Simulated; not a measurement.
Relaxation of Ga₂Cu

The calculation used DFT PBEsol, scalar-relativistic, plane waves, PAW. Settings: 420 eV cutoff, 16×16×8 k-mesh, Gaussian smearing of 0.10 eV, no spin polarisation.

What was changed: uniaxial strain along c, with a, b and atoms relaxed: +3.0 %.

Input:

```yaml
crystal:
  lattice:
    - [2.7830275771, 0.0, 0.0]
    - [0.0, 2.7830275771, 0.0]
    - [0.0, 0.0, 5.914842597]
  atoms:
    - { symbol: Ga, position: [0.5, 0.5, 0.2844659618] }
    - { symbol: Ga, position: [0.5, 0.5, 0.7155340382] }
    - { symbol: Cu, position: [0.0, 0.0, 0.0] }
basis:
  ecutwfc: 420
kpoints:
  mp_grid: { grid: [16, 16, 8] }
hamiltonian:
  xc: pbesol
scf:
  occupations: { method: gaussian, width: 0.1 }
output:
  forces: true
  stress: true
  eigenvalues: true
relax:
  adjacent_minimum: "off"
  f_tol: 0.008
  max_steps: 40
  cell: { stress_tol: 0.05, fix: [c, angles] }
```

F is the free energy. Steps run on the plane waves of an earlier cell, but the last one, and at times one on the way, on a freshly chosen basis, so a repeated geometry can differ a little in energy. The held parts of the cell keep their stress, so P needn't end at zero.

Steps:

```
step F − F(1) (eV) largest force component (eV/Å) V (Å³/atom) P (GPa)
   1         0.0000                           0.073       15.271    -1.61
   2        -0.0006                           0.023       15.230    -1.47
   3        -0.0007                           0.001       15.215    -1.42
   4        -0.0006                           0.001       15.215    -1.42
```

Relaxed structure:

```cif
data_structure
_symmetry_space_group_name_H-M 'P 1'
_symmetry_Int_Tables_number 1
_cell_length_a 2.7780
_cell_length_b 2.7780
_cell_length_c 5.9148
_cell_angle_alpha 90.000
_cell_angle_beta 90.000
_cell_angle_gamma 90.000
_cell_volume 45.65
loop_
_atom_site_label
_atom_site_type_symbol
_atom_site_fract_x
_atom_site_fract_y
_atom_site_fract_z
_atom_site_occupancy
Ga1 Ga 0.50000 0.50000 0.28578 1
Ga2 Ga 0.50000 0.50000 0.71422 1
Cu1 Cu 0.00000 0.00000 0.00000 1
```

It takes space group P4/mmm (No. 123, tetragonal). Conventional cell: a = 2.778 Å, b = 2.778 Å, c = 5.915 Å, α = 90.00°, β = 90.00°, γ = 90.00°. Ga (site symmetry 4mm) is surrounded by 5 Ga at 2.53 to 2.78 Å and 4 Cu at 2.59 Å. Cu (site symmetry 4/mmm) is surrounded by 8 Ga at 2.59 Å and 4 Cu at 2.78 Å.

The run converged. The run took of the order of 110 core-seconds.